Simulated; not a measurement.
# AlIr: a single-point run

Aim: a sound single-point run of AlIr. The structure is shown as the input types it.

Computed with an electronic-structure code (DFT, PBE, all-electron LAPW, scalar-relativistic, unless a step's input says otherwise).

### 1 The system as given

The structure is cubic, space group Pm-3m (No. 221). Conventional cell: a = 3.034 Å, b = 3.034 Å, c = 3.034 Å, α = 90.00°, β = 90.00°, γ = 90.00°. Around Al (site symmetry m-3m) lie 8 Ir at 2.63 Å. Ir (site symmetry m-3m) has 8 Al at 2.63 Å as nearest neighbours.

Structure file:

```cif
data_structure
_symmetry_space_group_name_H-M 'P 1'
_symmetry_Int_Tables_number 1
_cell_length_a 3.0340
_cell_length_b 3.0340
_cell_length_c 3.0340
_cell_angle_alpha 90.000
_cell_angle_beta 90.000
_cell_angle_gamma 90.000
_cell_volume 27.93
loop_
_atom_site_label
_atom_site_type_symbol
_atom_site_fract_x
_atom_site_fract_y
_atom_site_fract_z
_atom_site_occupancy
Al1 Al 0.00000 0.00000 0.00000 1
Ir1 Ir 0.50000 0.50000 0.50000 1
```

### 2 The calculation

input.yaml

```yaml
crystal:
  lattice:
    - [3.0339614065, 0.0, 0.0]
    - [0.0, 3.0339614065, 0.0]
    - [0.0, 0.0, 3.0339614065]
  atoms:
    - { symbol: Al, position: [0.0, 0.0, 0.0] }
    - { symbol: Ir, position: [0.5, 0.5, 0.5] }
kpoints:
  mp_grid: { grid: [14, 14, 14] }
scf:
  occupations: { method: fermi_dirac, width: 0.05 }
  mixing: { algorithm: anderson, beta: 0.001, ndim: 1 }
  max_iter: 80
hamiltonian:
  xc: pbe
  pseudopotentials: { kind: all_electron, lapw: { basis_error: 0.0005 } }
output:
  forces: true
  stress: true
  eigenvalues: true
```

Run with:

```sh
> dft run input.yaml --threads 1 --pin off --max-ram 2048MiB --backend cpu --events-out ev --progress --plain --runs-dir out
```

What happens when this is run?

The program finished normally. That alone doesn't make the input a sound one.

In the input, scf.mixing.algorithm is anderson; scf.mixing.beta is 0.001; scf.mixing.ndim is 1. The risk: mixing too weak. The residual crept for many cycles and then fell at once, which so weak a step can't do by itself: the program changed its mixing. Several mixing settings were changed at once, so this run can't tell how much each is to blame.

To check: delete scf.mixing.algorithm, scf.mixing.beta and scf.mixing.ndim (the default then holds).

Run times: of two timed runs behind this (inputs of 2 atoms), the shorter took 16 s of wall time and the longer 70 s, on one thread of Intel Xeon Platinum 8581C (Emerald Rapids). The hosts were shared, so the times are rough. The program was a development build.
